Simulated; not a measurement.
All numbers below come from an electronic-structure code, DFT PBE, scalar-relativistic, plane waves, PAW. Settings: cutoff 420 eV, Γ-centred meshes spaced at most about 0.3 Å⁻¹, and about 0.25 Å⁻¹ or finer for metals (2π included), Gaussian smearing. No spin polarisation in the final relaxations.

These are static total energies at zero pressure.

Two forms of HfS were relaxed alike.

A.

```
CELL_PARAMETERS angstrom
3.55240 0.00000 0.00000
0.00000 3.55240 0.00000
0.00000 0.00000 3.35032
ATOMIC_POSITIONS crystal
Hf 0.00000 0.00000 0.50000
S 0.50000 0.50000 0.50000
```

B.

```
CELL_PARAMETERS angstrom
3.39775 0.00000 0.00000
-1.69888 2.94254 0.00000
0.00000 0.00000 3.45219
ATOMIC_POSITIONS crystal
Hf 0.00000 0.00000 0.00000
S 0.66667 0.33333 0.50000
```

Question: Which would you expect to be lower, and how large is the difference?

Answer: B is lower, by 0.65 eV/atom. A has space group P4/mmm (No. 123), 21.1 Å³/atom and no gap on its mesh; B has the tungsten carbide type, space group P-6m2 (No. 187), 17.3 Å³/atom and no gap. Counting S atoms around Hf (those within 1.25 times the shortest such distance or 1.15 times the sum of covalent radii, 1.27 where that leaves under three), A has Hf 4 and B has Hf 6. The denser one is the lower, and pressure would at first widen the difference. Origin: A was invented; B is a Materials Project cell, relaxed.

These runs have no spin–orbit coupling, which can matter for Hf. The zero gap of P-6m2 may come from the functional, which often closes small gaps, or the cell may be a true semimetal. Cells relaxed within their symmetry can be saddle points.

Timing: of two of the runs behind this (PBE cell relaxation; inputs of 2 atoms), the shorter took 90 s of wall time and the longer 2.3 min, on one thread of Arm Neoverse V1. Launch command: `dft run input.yaml --threads 1 --pin off --max-ram 2560MiB --backend cpu --events-out ev --progress --plain --runs-dir out`. The hosts were shared with other jobs. The program was a development build.
